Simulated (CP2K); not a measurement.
The system is MnS.

```
Mn S
1.0
     3.49801    0.00000    0.00000
     1.74900    3.02936    0.00000
     1.74900    1.00979    2.85611
Mn S
1 1
Direct
  0.00000 0.00000 0.00000
  0.75000 0.75000 0.75000
```

The cell is a database's computed one.

Base run:

```yaml
Program: CP2K 2026.2
Functional: TASK
Potentials_or_basis: POTENTIAL_UZH Mn GTH-SCAN-q15, S GTH-SCAN-q6; TZVP-MOLOPT-SR-GTH, TZVP-MOLOPT-SCAN-GTH basis
Density_cutoff: 10204 eV
k_mesh: 9 × 9 × 9
Occupations: fermi-dirac, width 0.0259 eV
Spin: collinear spin, ferromagnetic start
Starting_moments: "[4.0, 0.0] μB"
```

Its results: pressure 61.1 GPa; site moments Mn +4.57; S +0.02 μB.

Problem. The run is repeated on the same cell with these changes: functional from TASK to r2SCAN; occupations from fermi-dirac, width 0.0259 eV to fermi-dirac, width 0.1 eV. What comes out?

Solution. Pressure 42.9 GPa; site moments Mn +4.05; S +0.06 μB.

Caveats: the pressure on the cell as given is tens of GPa; the basis of atomic orbitals isn't converged, which shifts pressures, moduli and gaps; a cell with one magnetic atom can't hold antiferromagnetic order, which such compounds often take; the potentials were made for another functional, which shifts forces and pressure (some runs).

Wall times with 2 atoms in the input: r2SCAN band structure, 2.4 min; TASK band structure, 2.8 min. They ran on one thread of Arm Neoverse V1. Launch command: `OMP_NUM_THREADS=1 cp2k.psmp -i mns_bands.inp -o mns_bands.out`. The times give a sense of scale, and aren't a controlled comparison. The hosts were shared, so the times are rough.
